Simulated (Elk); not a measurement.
**HgTe (Coloradoite): equation of state with LDA**

**Measured values to compare with.**

From a printed reference work, monograph, for a bulk crystal of HgTe: bulk modulus 43 GPa.

The system is HgTe (Coloradoite).

```
Hg Te
1.0
     0.00000    3.21450    3.21450
     3.21450    0.00000    3.21450
     3.21450    3.21450    0.00000
Hg Te
1 1
Direct
  0.00000 0.00000 0.00000
  0.75000 0.75000 0.75000
```

```
Program             : Elk 11.2.3 (patched build)
Task                : equation of state
Functional          : LDA
Potentials or basis : APW+lo converged
rgkmax              : 10
k mesh              : 7 × 7 × 7
Occupations         : fermi-dirac, width 0.05 eV
Spin                : no spin polarisation
Muffin-tin radii    : Hg 2.56, Te 2.37 bohr
gmaxvr              : 20
lmaxapw             : 10
lmaxo               : 8
nrmtscf             : 1.5
nxlo                : 2
lorbcnd             : yes
nempty              : 8
epspot              : 1e-06
epsengy             : 1e-05
maxscl              : 120
tforce              : yes
```

```json
{
  "Equilibrium volume": "33.36 Å³/atom",
  "Bulk modulus": "47 GPa",
  "Pressure derivative of the bulk modulus": "5.1 (rough: it moves with the points fitted)"
}
```

Energy against volume, from the lowest point:
| volume (Å³/atom) | energy (meV/atom) |
| --- | --- |
| 31.223 | 23.07 |
| 31.887 | 10.46 |
| 32.551 | 2.94 |
| 33.215 | 0.00 |
| 33.880 | 1.01 |
| 34.544 | 5.69 |
| 35.208 | 13.40 |

All runs of the series together: 14 min on 2 threads of Intel(R) Xeon(R) Processor @ 2.70GHz, with other jobs on the host.

Measured bulk modulus of HgTe: 43 GPa (a printed reference work, monograph). This calculation gives 47 GPa (+10.0 %). The fit is for a static lattice scaled at fixed shape and fixed fractional positions.

The run has no spin-orbit coupling, so splittings on Hg, Te are missing.
